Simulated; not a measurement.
## Notes on NaSr4B3N6

```xyz
14
Lattice="-3.8071 3.8071 3.8071 3.8071 -3.8071 3.8071 3.8071 3.8071 -3.8071" Properties=species:S:1:pos:R:3 pbc="T T T"
B     3.8071    0.0000    0.0000
B     0.0000    3.8071    0.0000
B     0.0000    0.0000    3.8071
N     2.4746    0.0000    0.0000
N     0.0000    2.4746    0.0000
N     5.1395    0.0000    0.0000
N     0.0000    5.1395    0.0000
N     0.0000    0.0000    2.4746
N     0.0000    0.0000    5.1395
Na    0.0000    0.0000    0.0000
Sr    1.9035    1.9035    1.9035
Sr   -1.9035    1.9035    1.9035
Sr    1.9035    1.9035   -1.9035
Sr    1.9035   -1.9035    1.9035
```

The numbers come from plane-wave PAW DFT: PBE, no spin polarisation, 420 eV, 5×5×5 Γ-centred k points, fermi-dirac occupations (width 0.0101 eV). Nothing was relaxed.

(1) Which element gives electrons and which takes them?

(2) Which atom feels the largest force, and which way?

(3) What is the character of the valence top and the conduction bottom?

(4) Is there a gap, and of what kind?

(5) What is the formation energy?

Origin: a database entry at a rescaled volume.

## Answers

(1) Bader charges in e: Na +0.84, Sr +1.51, B +2.01, N -2.16. In the mean B gives up most and N takes most.

(2) The largest is on N5 (and as large on other atoms): 1.00 eV/Å, components (0.00, -1.00, 0.00). It makes 180° with the line to a nearest neighbour, B2 at 1.33 Å, pointing away from it.

(3) Within 0.7 eV of the edges, the states project mainly on N p (92 %) below the gap and on Sr s (60 %) and N s (16 %) above it.

(4) The gap is 1.97 eV, indirect (the least direct gap found is 2.75 eV).

(5) -1.05 eV an atom against the elements' usual phases (free molecules for gases, crystals otherwise, with no correction for O₂ or N₂), so it is bound against them; other compounds may still compete. Relaxing would lower it.

Timing: the run behind this (14 atoms in its input) took 97 s of wall time on one thread (processor not recorded). The program was a development build.
